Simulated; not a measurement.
# LaTiNO2: the cost of one run

Program: an electronic-structure code. Level of theory: DFT, PBE, plane-wave PAW, default files, scalar-relativistic, as far as a step names no other. These are calculated values, not measurements.

### Step 1. The starting structure

It takes space group P2_1 (No. 4, monoclinic). Conventional cell: a = 5.575 Å, b = 5.564 Å, c = 8.069 Å, α = 90.00°, β = 90.09°, γ = 90.00°. Around La (site symmetry 1) lie 5 O at 2.42 to 2.84 Å and 3 N at 2.53 to 2.83 Å. Around La (site symmetry 1) lie 8 O at 2.42 to 3.21 Å and 4 N at 2.54 to 3.06 Å. Ti (site symmetry 1) has 3 N at 1.91 to 2.03 Å and 3 O at 2.05 to 2.15 Å as nearest neighbours. Ti (site symmetry 1) is surrounded by 1 N at 1.87 Å and 5 O at 2.00 to 2.13 Å. N (site symmetry 1) has 2 Ti at 1.91 to 1.98 Å and 2 La at 2.53 to 2.54 Å as nearest neighbours. N (site symmetry 1) is surrounded by 2 Ti at 1.87 to 2.03 Å. O (site symmetry 1) is surrounded by 2 Ti at 2.03 to 2.04 Å and 2 La at 2.58 to 2.59 Å. O (site symmetry 1) has 2 Ti at 2.05 to 2.15 Å and 2 La at 2.42 Å as nearest neighbours. Only part of the 10 independent sites is listed.

Structure file:

```
CELL_PARAMETERS angstrom
5.57518 0.00000 0.00000
0.00000 5.56377 0.00000
-0.01253 0.00000 8.06911
ATOMIC_POSITIONS crystal
La 0.25148 0.50648 0.24203
La 0.24462 0.50443 0.75767
La 0.74852 0.00648 0.75797
La 0.75538 0.00443 0.24233
Ti 0.73542 0.50735 0.00254
Ti 0.75261 0.50367 0.48502
Ti 0.26458 0.00735 0.99746
Ti 0.24739 0.00367 0.51497
N 0.44886 0.29629 0.99995
N 0.75843 0.50075 0.25328
N 0.55114 0.79629 0.00005
N 0.24157 0.00075 0.74672
O 0.55469 0.19650 0.49905
O 0.93986 0.17944 0.99983
O 0.05872 0.30920 0.49845
O 0.76897 0.49594 0.74922
O 0.44531 0.69650 0.50095
O 0.06014 0.67944 0.00017
O 0.94128 0.80920 0.50155
O 0.23103 0.99594 0.25078
```

### Step 2. First run, atoms as given

input.yaml

```yaml
crystal:
  lattice:
    - [5.575184, 0.0, 0.0]
    - [0.0, 5.563767, 0.0]
    - [-0.012535, 0.0, 8.069109]
  atoms:
    - { symbol: La, position: [0.251483, 0.50648, 0.242026] }
    - { symbol: La, position: [0.244618, 0.504432, 0.757673] }
    - { symbol: La, position: [0.748517, 0.00648, 0.757974] }
    - { symbol: La, position: [0.755382, 0.004432, 0.242327] }
    - { symbol: Ti, position: [0.735423, 0.507346, 0.002543] }
    - { symbol: Ti, position: [0.752613, 0.50367, 0.485025] }
    - { symbol: Ti, position: [0.264577, 0.007346, 0.997457] }
    - { symbol: Ti, position: [0.247387, 0.00367, 0.514975] }
    - { symbol: "N", position: [0.44886, 0.296294, 0.999951] }
    - { symbol: "N", position: [0.758434, 0.500748, 0.253285] }
    - { symbol: "N", position: [0.55114, 0.796294, 4.9e-05] }
    - { symbol: "N", position: [0.241566, 0.000748, 0.746715] }
    - { symbol: O, position: [0.554688, 0.1965, 0.49905] }
    - { symbol: O, position: [0.93986, 0.17944, 0.999828] }
    - { symbol: O, position: [0.05872, 0.309204, 0.498455] }
    - { symbol: O, position: [0.768968, 0.495944, 0.749224] }
    - { symbol: O, position: [0.445312, 0.6965, 0.50095] }
    - { symbol: O, position: [0.06014, 0.67944, 0.000172] }
    - { symbol: O, position: [0.94128, 0.809204, 0.501545] }
    - { symbol: O, position: [0.231032, 0.995944, 0.250776] }
kpoints:
  mp_grid: { grid: [4, 4, 3] }
scf:
  occupations: { method: fermi_dirac, width: 0.02 }
hamiltonian:
  xc: pbe
  pseudopotentials: { kind: paw }
output:
  forces: true
  stress: true
  populations: true
  efg:
    quadrupole_moments_barn: { La: 0.206, Ti: 0.247, "N": 0.02044, O: -0.02558 }
    contact_densities: true
```

Launch:

```
> dft run input.yaml --threads 1 --pin off --max-ram 2560MiB --backend cpu --events-out ev --progress --plain --runs-dir out
```

What time and memory should one allow on 1 thread of Intel Xeon Platinum 8488C (Sapphire Rapids), shared host?

About 57 s, with a peak of 0.81 GiB.
